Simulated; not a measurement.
## BrCl under strains and displacements

Level of theory: DFT PBE, scalar-relativistic, plane waves, PAW.

Plane waves to 420 eV, a k mesh through Γ of 6×6×4 on the computed 4-atom cell and Gaussian smearing (0.02 eV); no spin polarisation.

Reference cell:

```
CELL_PARAMETERS angstrom
4.02554 -2.51507 0.00000
4.02554 2.51507 0.00000
0.00000 0.00000 7.82112
ATOMIC_POSITIONS crystal
Br 0.99386 0.00614 0.37348
Br 0.00614 0.99386 0.87348
Cl 0.28251 0.71749 0.62652
Cl 0.71749 0.28251 0.12652
```

Each variant moves atoms of this cell by the vectors given, if any (Å), and then applies a symmetric strain (tensor components, Cartesian axes). The reference cell isn't relaxed at this level. Energies are per atom at zero smearing, counted from the lowest variant. Pressure is positive in compression.

1. strain (xx yy zz yz xz xy, %) 2.66 2.93 -3.21 0.00 0.00 0.00; moves: Br1 (0.000, -0.074, -0.009); Br2 (0.000, 0.074, -0.009); Cl3 (0.000, 0.040, 0.009); Cl4 (0.000, -0.040, 0.009)
2. no strain; moves: Br1 (0.000, 0.225, 0.000)
3. strain (xx yy zz yz xz xy, %) 5.47 4.74 3.61 0.00 0.98 0.00; moves: Br1 (-0.026, -0.052, -0.039); Br2 (-0.026, 0.052, -0.039); Cl3 (0.026, -0.011, 0.039); Cl4 (0.026, 0.011, 0.039)
4. strain (xx yy zz yz xz xy, %) -0.33 -3.53 4.07 0.00 0.00 0.00; moves: Br1 (0.000, 0.329, 0.078); Br2 (0.000, -0.329, 0.078); Cl3 (0.000, -0.067, -0.078); Cl4 (0.000, 0.067, -0.078)
5. strain (xx yy zz yz xz xy, %) -0.87 2.39 1.88 0.00 0.00 0.00; moves: Br1 (0.000, 0.081, 0.063); Br2 (0.000, -0.081, 0.063); Cl3 (0.000, -0.073, -0.063); Cl4 (0.000, 0.073, -0.063)
6. strain (xx yy zz yz xz xy, %) 3.44 4.90 4.97 0.00 0.00 0.00; moves: Br1 (0.000, 0.000, -0.114); Br2 (0.000, 0.000, -0.114); Cl3 (0.000, 0.138, 0.114); Cl4 (0.000, -0.138, 0.114)
7. strain (xx yy zz yz xz xy, %) -0.47 2.80 4.63 -3.00 0.44 0.91; moves: Br1 (-0.008, 0.022, 0.008); Br2 (0.004, -0.006, 0.012); Cl3 (0.008, -0.026, -0.040); Cl4 (-0.004, 0.010, 0.020)
8. strain (xx yy zz yz xz xy, %) 0.47 3.96 1.46 0.00 0.00 0.00; moves: Br1 (0.000, -0.074, -0.174); Br2 (0.000, 0.074, -0.174); Cl3 (0.000, -0.243, 0.174); Cl4 (0.000, 0.243, 0.174)
9. no strain; moves: Cl3 (-0.037, 0.132, -0.061)
10. strain (xx yy zz yz xz xy, %) 5.71 3.82 1.88 -1.57 -2.00 0.52; moves: Br1 (0.090, -0.197, -0.306); Br2 (-0.106, 0.139, 0.164); Cl3 (0.006, -0.045, -0.050); Cl4 (0.010, 0.103, 0.192)

Problem. Order the variants by energy, lowest first.

Solution. 1 (0.0 meV/atom), 9 (3.9 meV/atom), 2 (13.3 meV/atom), 6 (17.9 meV/atom), 3 (34.0 meV/atom), 5 (36.4 meV/atom), 7 (38.1 meV/atom), 4 (64.0 meV/atom), 8 (114.8 meV/atom), 10 (147.7 meV/atom).

Problem. Order them by pressure, highest first.

Solution. 1 (1.31 GPa), 9 (1.04 GPa), 6 (0.37 GPa), 2 (0.35 GPa), 10 (-1.58 GPa), 4 (-1.74 GPa), 3 (-2.09 GPa), 5 (-2.17 GPa), 7 (-2.26 GPa), 8 (-2.84 GPa).

Each cell of BrCl holds chains, and where no dispersion correction was added their binding is poorly described.

Time and hardware: 10 timed runs behind this (PBE single point; inputs of 4 atoms) needed 4.5 to 13 s of wall time each (median 6.7 s), on one thread (processor not recorded). The program was a development build.
